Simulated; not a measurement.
**Ta$_{2}$O$_{5}$: course of a relaxation**

Level of theory: DFT PBEsol, scalar-relativistic, plane waves, PAW. (420 eV cutoff, 8×8×4 k-mesh, Gaussian smearing of 0.02 eV, no spin polarisation)

What was changed: relaxed at 3 GPa.

Spin–orbit coupling is left out, which can shift energies with elements as heavy as these.

Command:

```bash
dft run input.yaml --threads 2 --pin off --max-ram 5120MiB --backend cpu --events-out ev --progress --plain --runs-dir out
```

Input:

```yaml
crystal:
  lattice:
    - [3.803409484, 0.0, -0.0271324869]
    - [0.0, 3.8236622949, 0.0]
    - [-1.8470645877, 0.0, 6.4562605042]
  atoms:
    - { symbol: Ta, position: [0.6463656867, 0.0, 0.7921547345] }
    - { symbol: Ta, position: [0.3536343133, 0.0, 0.2078452655] }
    - { symbol: O, position: [0.6505452144, 0.5, 0.7990690521] }
    - { symbol: O, position: [0.3494547856, 0.5, 0.2009309479] }
    - { symbol: O, position: [0.1855020198, 0.0, 0.8702948231] }
    - { symbol: O, position: [0.8144979802, 0.0, 0.1297051769] }
    - { symbol: O, position: [0.5, 0.0, 0.5] }
basis:
  ecutwfc: 420
kpoints:
  mp_grid: { grid: [8, 8, 4] }
hamiltonian:
  xc: pbesol
scf:
  occupations: { method: gaussian, width: 0.02 }
output:
  forces: true
  stress: true
  eigenvalues: true
relax:
  adjacent_minimum: "off"
  f_tol: 0.008
  max_steps: 50
  cell: { stress_tol: 0.08, p_target: 3.0 }
```

F is the free energy. Steps run on the plane waves of an earlier cell, but the last one, and at times one on the way, on a freshly chosen basis, so a repeated geometry can differ a little in energy. The relaxation lowers the enthalpy F + PV at the target pressure, so F itself can rise.

Steps:

```csv
step,F − F(1) (eV),largest force component (eV/Å),V (Å³/atom),P (GPa)
1,0.0000,0.057,13.386,7.03
2,-0.0416,0.016,13.621,2.38
3,-0.0388,0.005,13.589,2.99
4,-0.0455,0.005,13.589,3.11
5,-0.0460,0.003,13.594,3.01
6,-0.0462,0.003,13.594,3.01
```

Relaxed structure:

```yaml
crystal:
  lattice:
    - [3.82062, 0.00000, -0.02788]
    - [0.00000, 3.84644, 0.00000]
    - [-1.85646, 0.00000, 6.48873]
  atoms:
    - { symbol: Ta, position: [0.64631, 0.00000, 0.79222] }
    - { symbol: Ta, position: [0.35369, 0.00000, 0.20778] }
    - { symbol: O, position: [0.65073, 0.50000, 0.79957] }
    - { symbol: O, position: [0.34927, 0.50000, 0.20043] }
    - { symbol: O, position: [0.18535, 0.00000, 0.87012] }
    - { symbol: O, position: [0.81465, 0.00000, 0.12988] }
    - { symbol: O, position: [0.50000, 0.00000, 0.50000] }
```

Symmetry: Cmmm, No. 65, orthorhombic system. The conventional cell has a = 3.821 Å, b = 12.950 Å, c = 3.846 Å, α = 90.00°, β = 90.00°, γ = 90.00°. Around Ta (site symmetry m2m) lie 5 O at 1.89 to 1.98 Å. Around O (site symmetry m2m) lie 2 Ta at 1.92 Å. O (site symmetry m2m) has 3 Ta at 1.97 to 2.19 Å as nearest neighbours. O (site symmetry mmm) is surrounded by 2 Ta at 1.89 Å.

The run converged. It took 46 s on 2 threads of Intel(R) Xeon(R) Platinum 8375C CPU @ 2.90GHz (Ice Lake) (shared host), peak memory 0.58 GiB.